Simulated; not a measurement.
Runs of the program on ScCl. It takes space group R-3m (No. 166, trigonal). The conventional cell has a = 3.473 Å, b = 3.473 Å, c = 26.710 Å, α = 90.00°, β = 90.00°, γ = 120.00°. Sc (site symmetry 3m) is surrounded by 3 Cl at 2.59 Å. Cl (site symmetry 3m) has 3 Sc at 2.59 Å as nearest neighbours.

| screening (1/Å) | gap on the mesh (eV) | pressure (GPa) | largest force (eV/Å) |
| --- | --- | --- | --- |
| 0.4 | none | 0.7 | (b) |
| 0.2 | none | 0.7 | 0.45 |
| 0.15 | none | 0.6 | 0.45 |
| 0.1 | none | 0.6 | 0.46 |
| 0.6 | none | (a) | 0.37 |
| 0.3 | none | 0.7 | 0.42 |

Alike in all rows: task single point; level HSE06 form with a typed share of exact exchange; potentials or basis built-in PAW; no spin polarisation; cell as given; k mesh 5 × 5 × 5; cutoff (eV) 420; smearing fermi-dirac 0.05 eV; the mesh is coarse, so values aren't converged.

**Question.** Estimate the missing entries.

**Answer.** (a) 0.8; (b) 0.40.

Caveats: all runs use coarse meshes; the PAW data sets come from PBE, with cores solved anew for the run's functional, which leaves a small shift of forces and pressure; the thresholds are loose for stress.

A gap of «none» marks a metal or a gap under the smearing width.

Run times: 6 timed runs behind this (inputs of 4 atoms) took 35 to 44 s of wall time each (median 41 s), on 2 threads of Intel Xeon 6975P-C (Granite Rapids). Launch command: `dft run input.yaml --threads 2 --pin off --max-ram 5632MiB --backend cpu --events-out ev --progress --plain --runs-dir out`. The hosts were shared, and the program was a development build.
